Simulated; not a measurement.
**Energy, volume and coordination in SiO2**

These are results of DFT PBE+D3(BJ), scalar-relativistic, plane waves, PAW, not measurements. Settings: cutoff 420 eV, Γ-centred meshes spaced at most about 0.3 Å⁻¹ (2π included), Gaussian smearing. No spin polarisation.

All energies are static (0 K, no zero-point motion). Rows are sorted by volume; energies count from the lowest form computed. Coordination counts O atoms around Si (those within 1.25 times the shortest such distance or 1.15 times the sum of covalent radii; a plus sign parts nearer from farther groups). The table shows 7 of 10 forms computed.

| row | form | source | atoms | coordination | V (Å³/atom) | gap on mesh (eV) | ΔE (meV/atom) |
| --- | --- | --- | --- | --- | --- | --- | --- |
| 1 | P-6m2 | invented | 3 | Si 2+3 | 9.3 | 1.77 | 585 |
| 2 | cadmium chloride type, R-3m | invented | 3 | Si 6 | 9.5 | 6.17 | 270 |
| 3 | cadmium iodide type, P-3m1 | invented | 3 | Si 6 | 9.6 | 6.15 | 272 |
| 4 | Cmcm | invented | 6 | Si 5 | 9.9 | 5.27 | 219 |
| 5 | P-4m2 | invented | 3 | Si 4 | 11.2 | 5.09 | ? |
| 6 | P3_221 | COD | 9 | Si 4 | 12.6 | 5.83 | 0 |
| 7 | Ibam | COD | 6 | Si 4 | 13.0 | 4.82 | 402 |

The cell of row 5:

```
CELL_PARAMETERS angstrom
2.82601 0.00000 0.00000
0.00000 2.82601 0.00000
0.00000 0.00000 4.21535
ATOMIC_POSITIONS crystal
Si 0.00000 0.00000 0.00000
O 0.00000 0.50000 0.20356
O 0.50000 0.00000 0.79644
```

Q: Estimate the missing energy, and say where the row ranks.

A: 230 meV/atom, which puts it above row 4 and below row 2. Counting O atoms around Si, row 5 and the lowest form (row 6) both have Si 4. Checks: no imaginary mode at Γ (other wave vectors untested).

The lowest form is a structure that the Crystallography Open Database (COD) lists.

Kohn–Sham gaps at this level usually fall short of measured ones. Cells relaxed within their symmetry can be saddle points. Some types were kept out of the candidates beforehand, so the set may lack a known form.
